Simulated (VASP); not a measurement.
LaMg:

```xyz
2
Lattice="3.9650 0.0000 0.0000 0.0000 3.9650 0.0000 0.0000 0.0000 3.9650" Properties=species:S:1:pos:R:3 pbc="T T T"
La    1.9825    1.9825    1.9825
Mg    0.0000    0.0000    0.0000
```

- Program: VASP 6.6.1
- Task: relaxation of cell and atoms
- Functional: PBE
- Dispersion: D3(BJ)
- Potentials or basis: VASP PAW PBE potentials, release 64 (La, Mg)
- Cutoff: 600 eV
- k mesh: 10 × 10 × 10
- Occupations: gaussian, width 0.1 eV
- Spin: no spin polarisation

At the start: pressure -1.8 GPa; volume 31.17 Å³/atom.

Problem. Where does the relaxation end?

Solution. Over 15 steps the energy falls by 9.4 meV/atom and the volume is 29.58 Å³/atom (-5.1 %); space group Pm-3m (No. 221, to 0.05 Å).

The path:
```
step  energy change (eV)  largest force (eV/Å)  pressure (GPa)  volume (Å³)
   1              0.0000                0.0000           -1.79        62.33
   2             -0.0188                0.0000           -0.09        59.24
   3             -0.0188                0.0000            0.07        59.10
   4             -0.0188                0.0000           -0.03        59.16
   5             -0.0188                0.0000           -0.03        59.16
   6             -0.0188                0.0000           -0.04        59.16
   7             -0.0188                0.0000           -0.03        59.16
   8             -0.0188                0.0000           -0.03        59.16
   9             -0.0188                0.0000           -0.03        59.16
  10             -0.0188                0.0000           -0.03        59.16
  11             -0.0188                0.0000           -0.03        59.16
  12             -0.0188                0.0000           -0.03        59.16
  13             -0.0188                0.0000           -0.04        59.16
  14             -0.0188                0.0000           -0.04        59.16
  15             -0.0188                0.0000           -0.02        59.15
```

Final structure:
```yaml
crystal:
  lattice:
    - [3.89634, 0.00000, 0.00000]
    - [0.00000, 3.89634, 0.00000]
    - [0.00000, 0.00000, 3.89634]
  atoms:
    - { symbol: La, position: [0.50000, 0.50000, 0.50000] }
    - { symbol: Mg, position: [0.00000, 0.00000, 0.00000] }
```

Caveat: pairwise dispersion overbinds metals, which lowers pressure and volume.

Time and hardware: the PBE+D3(BJ) cell relaxation behind this (2 atoms in its input) took 4.4 min on one MPI rank of Intel Xeon Platinum 8488C (Sapphire Rapids). Command: `mpirun -np 1 vasp_std > vasp.out`. The host was shared with other jobs.
